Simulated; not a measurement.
ZnCu₂: enthalpy against pressure

ZnCu₂, P-3m1, a = 2.633 Å, c = 6.349 Å. The structure is a Materials Project entry; whether it is the stable form wasn't checked. The program: PBE, PAW, 420 eV, Γ-centred 18×18×8 mesh on 3 atoms, Gaussian smearing 0.10 eV; no spin polarisation. Cell and atoms are relaxed at each pressure, and no other structure is tried, so the rows at high pressure may lie past a change of phase. y is the enthalpy over the state at zero pressure; there V0 = 12.707 Å³/atom. The pressures are the targets, met within 0.04 GPa.

| P (GPa) | y (eV/atom) |
| --- | --- |
| -3.0 | -0.2410 |
| 0.0 | 0.0000 |
| 3.0 | 0.2351 |
| 8.0 | ? |
| 15.0 | 1.1290 |
| 30.0 | 2.1702 |
| 60.0 | 4.0883 |

Question: Fit y = c1 P + c2 P² + c3 P³ to the other rows, say what c1 and c2 mean, and predict the missing value.

Answer: Least squares on the rows shown. y = 0.078991 P − 0.00026358 P² + 1.3787×10⁻⁶ P³. Since dH/dP = V, c1 is V0: 0.078991 eV/GPa × 160.2 = 12.654 Å³ against 12.707; c2 = −V0/(2B0) gives B0 = 150 GPa, where a Birch–Murnaghan fit to the volumes of the same runs (not shown) gives 120 GPa: a cubic over this range folds the higher terms into c2. At P = 8.0 the fit asked for gives 0.6158 eV/atom. The run gave 0.6156 eV/atom, so the fit is 0.0002 eV/atom too high, within the rms miss on the fitted rows (0.0010 eV/atom).

The mesh isn't the same in all rows (18×18×8, 21×21×8).

Time and hardware: 7 of the runs behind this (inputs of 3 atoms) took 69 s to 1.9 min of wall time each (median 75 s), on one thread (processor not recorded). Of these: PBE cell relaxation, 1.9 min. The program was a development build.
